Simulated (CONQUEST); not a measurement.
Crystal: ZnSe (Stilleite).

```xyz
4
Lattice="4.0076 0.0000 0.0000 0.0000 4.0076 0.0000 0.0000 0.0000 5.6676" Properties=species:S:1:pos:R:3 pbc="T T T"
Se    2.0023    4.0012    4.2554
Se    4.0061    1.9974    1.4216
Zn    1.9996    2.0027    2.7832
Zn    4.0034    4.0065    5.6170
```

The cell isn't the ideal one: atoms moved at random, drawn with an rms of 0.05 Å.

Base run:

* Program: CONQUEST 1.3
* Functional: PBE
* Potentials or basis: PseudoDojo NC PBE, SZP, grid cutoff 120 Ha
* k mesh: 7 × 7 × 5
* Occupations: fermi-dirac, width 0.05 eV
* Spin: no spin polarisation

Its results: band gap on the k mesh 1.60 eV; pressure 5.4 GPa; largest force 0.399 eV/Å.

Q: After a change of settings the same cell gave: band gap on the k mesh 1.42 eV; pressure 4.6 GPa; largest force 0.346 eV/Å. Which change was it?
A. potentials or basis from PseudoDojo NC PBE, SZP, grid cutoff 120 Ha to PseudoDojo NC PBE, DZP, multi-site functions of range 5 bohr, grid cutoff 120 Ha
B. potentials or basis from PseudoDojo NC PBE, SZP, grid cutoff 120 Ha to PseudoDojo NC PBE, SZ, grid cutoff 120 Ha
C. potentials or basis from PseudoDojo NC PBE, SZP, grid cutoff 120 Ha to PseudoDojo NC PBE, DZP, multi-site functions of range 8 bohr, grid cutoff 120 Ha
D. potentials or basis from PseudoDojo NC PBE, SZP, grid cutoff 120 Ha to PseudoDojo NC PBE, DZ, grid cutoff 120 Ha

A: C.

Caveats: the basis of atomic orbitals isn't converged, which shifts pressures, moduli and gaps; the atomic basis is small (some runs); the box holds several primitive cells, so bands are folded and the points are those of the box's own zone (some runs); multi-site functions contract the basis, which raises the energy a little and makes forces and stress less exact (some runs); an odd mesh through Γ misses points on the zone boundary, where band edges often lie (some runs).

Time and hardware: 10 timed runs behind this (PBE single point) took 9.8 s to 2 min of wall time each (median 38 s), on one thread of Intel Xeon 6975P-C (Granite Rapids). Launch command: `Conquest`. The hosts were shared with other jobs.
